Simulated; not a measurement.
## Field gradients at the nuclei in WO₃

The cell is a COD entry, its atoms then relaxed with PBE in this cell.

Space group P4/nmm:1 (No. 129); a = 5.5580, c = 3.7450 Å.

| site | Wyckoff | site symmetry | x | y | z |
| --- | --- | --- | --- | --- | --- |
| W | 2c | 4mm | 0.5000 | 0.0000 | 0.9935 |
| O3 | 2c | 4mm | 0.5000 | 0.0000 | 0.4989 |
| O5 | 4d | ..2/m | 0.2500 | 0.7500 | 0.0000 |

One atom of each set is listed.

Computed with an electronic-structure code: DFT, PBE, plane waves and PAW, scalar-relativistic, 420 eV cutoff, Γ-centred 6×6×8 k-points, Fermi–Dirac smearing 0.02 eV.

C_Q = eQV_zz/h, which is 24.18 MHz for Q = 1 b and V_zz = 10²¹ V/m²; η = (V_xx − V_yy)/V_zz.

¹⁷O: I = 5/2, Q = -25.58 mb. Quadrupole moments are those of Pyykkö's year-2017 table.

```json
{"site": "W", "atoms": "2", "first shell": "6 O at 1.85–1.97 Å", "V_xx, V_yy, V_zz (10²¹ V/m²)": "13.88, 13.88, -27.8", "η": "0.00", "C_Q (MHz)": "–"}
{"site": "O3", "atoms": "2", "first shell": "2 W at 1.85–1.89 Å, angle 180°", "V_xx, V_yy, V_zz (10²¹ V/m²)": "-0.94, -0.94, 1.88", "η": "0.00", "C_Q (MHz)": "-1.16"}
{"site": "O5", "atoms": "4", "first shell": "2 W at 1.97 Å, angle 180°", "V_xx, V_yy, V_zz (10²¹ V/m²)": "-1.79, -2.91, 4.71", "η": "0.24", "C_Q (MHz)": "-2.91"}
```

An axis of threefold or higher order runs through W and O3, so V_zz lies along it and η is zero. At O5 V_zz points along the line of its two bonds (within 2°).

W has no stable isotope with a ground-state quadrupole moment in the table, so no C_Q is given.

At this cell the PBE pressure is -6 GPa (principal stresses up to 15 GPa in size), so it isn't the equilibrium cell of PBE. The entry's cell may itself be off. Without spin–orbit coupling the gradients at and beside W can be off by some per cent, at some sites by more. With a gap of 0.5 eV on this mesh, the gradients can still move by some per cent as the k-mesh gets denser. The database positions were far from equilibrium, so the relaxed structure may not be the compound's real one.

The run behind this (8 atoms in its input) took 27 s of wall time on one thread of Intel Xeon 6975P-C (Granite Rapids), with a peak memory of 0.59 GiB. The command was `dft run input.yaml --threads 1 --pin off --max-ram 3072MiB --backend cpu --events-out ev --progress --plain --runs-dir out`. The host was shared with other jobs. The program was a development build.
